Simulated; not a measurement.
RbNbO3 (started from an entry of an open crystallographic database), relaxed with r2SCAN: 6 runs, each a construction of maximally localised Wannier functions. Space group P4mm (No. 99), tetragonal; a = 3.837 Å, c = 5.504 Å in the conventional setting, 16.21 Å³ an atom. Rb is surrounded by 8 O at 2.90–2.93 Å; Nb is surrounded by 5 O at 1.78–1.98 Å; O is surrounded by 1 Nb at 1.78 Å and 4 Rb at 2.90 Å; O is surrounded by 2 Nb at 1.98 Å and 2 Rb at 2.93 Å. Calculated for a static, non-magnetic cell.

```xyz
5
Lattice="3.8374 0.0000 0.0000 0.0000 3.8374 0.0000 0.0000 0.0000 5.5039" Properties=species:S:1:pos:R:3 pbc="T T T"
Rb    0.0000    0.0000    0.3441
Nb    1.9187    1.9187    3.0506
O     1.9187    1.9187    4.8287
O     1.9187    0.0000    2.5601
O     0.0000    1.9187    2.5601
```

Windows count from the top of the filled bands; a dash means that no such window was set (without an outer window there is no disentanglement).

```tsv
functional	SCF mesh	trial orbitals	functions	mesh	window (eV)	frozen (eV)	Ω total (Å²)	Ω invariant (Å²)	largest spread (Å²)	least projectability	interpolation miss of the model's filled bands (eV, to the nearest computed level)
PBE	6×6×4	O s, O p	12	4×4×2	–	–	11.84	10.46	1.09	0.77	0.040
PBE	6×6×4	O s, O p	12	6×6×4	–	–	12.58	11.19	1.18	0.77	0.008
r2SCAN	6×6×4	O s, O p	12	4×4×4	–	–	11.89	10.52	1.14	0.77	0.041
r2SCAN	6×6×4	O p	9	4×4×4	–	–	11.27	11.06	1.32	0.78	0.041
```

Question: Estimate from these rows what the further settings give.
```tsv
functional	SCF mesh	trial orbitals	functions	mesh	window (eV)	frozen (eV)
PBE	6×6×4	O p	9	4×4×4	–	–
PBE	6×6×4	O s, O p	12	4×4×4	–	–
```

Answer:
```tsv
functional	SCF mesh	trial orbitals	functions	mesh	window (eV)	frozen (eV)	Ω total (Å²)	Ω invariant (Å²)	largest spread (Å²)	least projectability	interpolation miss of the model's filled bands (eV, to the nearest computed level)
PBE	6×6×4	O p	9	4×4×4	–	–	11.58	11.36	1.35	0.78	0.046
PBE	6×6×4	O s, O p	12	4×4×4	–	–	12.22	10.82	1.16	0.77	0.047
```

For O s, O p with PBE the spread goes 11.84 Å² (4×4×2), 12.22 Å² (4×4×4), 12.58 Å² (6×6×4): finite differences on a coarse mesh understate it.

The runs are scalar-relativistic, without spin-orbit coupling.

Run times: 6 timed runs behind this (inputs of 5 atoms) took 5 to 12 s of wall time each (median 6 s), on 2 threads of AMD EPYC 7R13 (Zen 3). Launch command: `dft run input.yaml --threads 2 --pin off --max-ram 20275MiB --backend cpu --events-out ev --progress --plain --runs-dir out`. The hosts were shared with other jobs. The program was a development build.
